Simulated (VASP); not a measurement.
Ir3W:

```
Ir W
1.0
     5.49600    0.00000    0.00000
    -2.74800    4.75968    0.00000
     0.00000    0.00000    4.39000
Ir W
6 2
Direct
  0.83300 0.66600 0.25000
  0.16700 0.83300 0.75000
  0.33400 0.16700 0.25000
  0.16700 0.33400 0.75000
  0.83300 0.16700 0.25000
  0.66600 0.83300 0.75000
  0.33333 0.66667 0.25000
  0.66667 0.33333 0.75000
```

- Program: VASP 6.6.1
- Task: relaxation of cell and atoms
- Functional: PBE
- Potentials or basis: VASP PAW PBE potentials, release 64 (Ir, W_sv)
- Cutoff: 520 eV
- k mesh: 7 × 7 × 7
- Occupations: gaussian, width 0.1 eV
- Spin: no spin polarisation

At the start: pressure 10.1 GPa; volume 14.35 Å³/atom.

**Question.** How do energy, volume and symmetry change on relaxing?

**Answer.** Over 9 steps the energy falls by 12.5 meV/atom and the volume is 14.74 Å³/atom (+2.7 %); space group P6_3/mmc (No. 194, to 0.05 Å).

The path:
```tsv
step	energy change (eV)	largest force (eV/Å)	pressure (GPa)	volume (Å³)
1	0.0000	0.2265	10.14	114.84
2	1.1344	0.1137	-28.08	130.61
3	-0.0979	0.1146	-0.53	118.12
4	-0.0981	0.1187	-0.11	117.98
5	-0.0981	0.1206	0.09	117.91
6	-0.0996	0.0147	0.21	117.87
7	-0.0996	0.0058	0.18	117.88
8	-0.0994	0.0064	-0.49	118.10
9	-0.0997	0.0026	-0.03	117.95
```

Final structure:
```
CELL_PARAMETERS angstrom
5.54599 0.00000 0.00000
-2.77299 4.80296 0.00000
0.00000 0.00000 4.42791
ATOMIC_POSITIONS crystal
Ir 0.83371 0.66741 0.25000
Ir 0.16629 0.83371 0.75000
Ir 0.33259 0.16629 0.25000
Ir 0.16629 0.33259 0.75000
Ir 0.83371 0.16629 0.25000
Ir 0.66741 0.83371 0.75000
W 0.33333 0.66667 0.25000
W 0.66667 0.33333 0.75000
```

The PBE cell relaxation behind this (8 atoms in its input) took 7.3 min on 4 MPI ranks of AMD EPYC 7R13 (Zen 3). Launch command: `mpirun -np 4 vasp_std > vasp.out`. The host was shared with other jobs.
